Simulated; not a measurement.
This input for LaIr₃B₂ was spoiled on purpose:

```yaml
crystal:
  lattice:
    - [5.539009986378, 0.0, 0.0]
    - [-2.769504993189, 4.796923360019, 0.0]
    - [0.0, 0.0, 3.1801748662]
  atoms:
    - { symbol: La, position: [0.0, 0.0, 0.0] }
    - { symbol: B, position: [0.3333333333333, 0.6666666666667, 0.0] }
    - { symbol: B, position: [0.6666666666667, 0.3333333333333, 0.0] }
    - { symbol: Ir, position: [0.5, 0.0, 0.5] }
    - { symbol: Ir, position: [0.5, 0.5, 0.5] }
    - { symbol: Ir, position: [0.0, 0.5, 0.5] }
basis:
  ecutwfc: 420
  ecutrho_ratio: 4
kpoints:
  mp_grid: { grid: [6, 6, 10] }
hamiltonian:
  xc: pbe
scf:
  max_iter: 60
output:
  forces: true
  stress: true
```

Launched as:
```sh
dft run input.yaml --threads 4 --pin off --max-ram 8192MiB --backend cpu --events-out ev --progress --plain --runs-dir out
```

Question: What is wrong with it?

Answer: No occupation method. Against the sound input: scf.occupations: {"method": "gaussian", "width": 0.05} → null (the cap on iterations is only a precaution).

What the program printed:

```
Error: YAML parse error: `scf.occupations.method` is required: fixed only where the cell keeps a band gap throughout the run, explicit beside scf.occupations.values (under evaluate: without them), else a smearing such as fermi_dirac (scf.occupations.width is optional; its entry in the input reference gives the default)
```

The input was refused before any iteration. Run time: 0.03 s on 4 threads of Arm Neoverse V1 (shared host), peak memory 0.022 GiB. The run before the change (PBE, 420 eV, 6×6×10 mesh) gave:

```tsv
run	P (GPa)	gap on the mesh (eV)	cell moment (μB)	largest force component (eV/Å)
sound	0.0	metal	–	0.000
```

The chain of runs began from a cell as deposited in COD, expanded in volume.
